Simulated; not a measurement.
Stability checks on a candidate for HfS

It was relaxed at this level from a Materials Project cell.

Level of theory: DFT PBE, scalar-relativistic, plane waves, PAW. Cutoff 420 eV, Γ-centred 18×18×16 mesh (2-atom cell), Gaussian smearing of 0.10 eV, no spin polarisation.

```cif
data_structure
_symmetry_space_group_name_H-M 'P-6m2'
_symmetry_Int_Tables_number 187
_cell_length_a 3.3978
_cell_length_b 3.3978
_cell_length_c 3.4522
_cell_angle_alpha 90.000
_cell_angle_beta 90.000
_cell_angle_gamma 120.000
_cell_volume 34.52
loop_
_atom_site_label
_atom_site_type_symbol
_atom_site_symmetry_multiplicity
_atom_site_Wyckoff_symbol
_atom_site_fract_x
_atom_site_fract_y
_atom_site_fract_z
_atom_site_occupancy
Hf1 Hf 1 a 0.00000 0.00000 0.00000 1
S1 S 1 f 0.66667 0.33333 0.50000 1
```

The zero of energy is the elements' standard structures at the same level; no fitted shifts are applied.

Question: These tests were run: energy against the elements; phonons at Γ. What do they show?

Answer:

| test | result |
| --- | --- |
| energy against the elements | −1.50 eV/atom |
| phonons at Γ | lowest optical mode 295 cm⁻¹ |

It fails none of these tests. Competing phases weren't compared here. Phonons away from Γ weren't computed.

These runs have no spin–orbit coupling, which can matter for Hf. The reference form of S is held partly by dispersion forces, which this level lacks. The run for the phonons used an 18×18×16 k mesh and Fermi–Dirac smearing of 0.15 eV.

Wall time of the runs, where recorded: PBE single point (2 atoms), 3.1 s; PBE cell relaxation (2 atoms), 2.3 min; PBE phonon run, 5.2 min. They ran on one thread of Arm Neoverse V1. Launch command: `dft run input.yaml --threads 1 --pin off --max-ram 2560MiB --backend cpu --events-out ev --progress --plain --runs-dir out`. Each time covers all that its run computed. The hosts were shared, and the program was a development build.
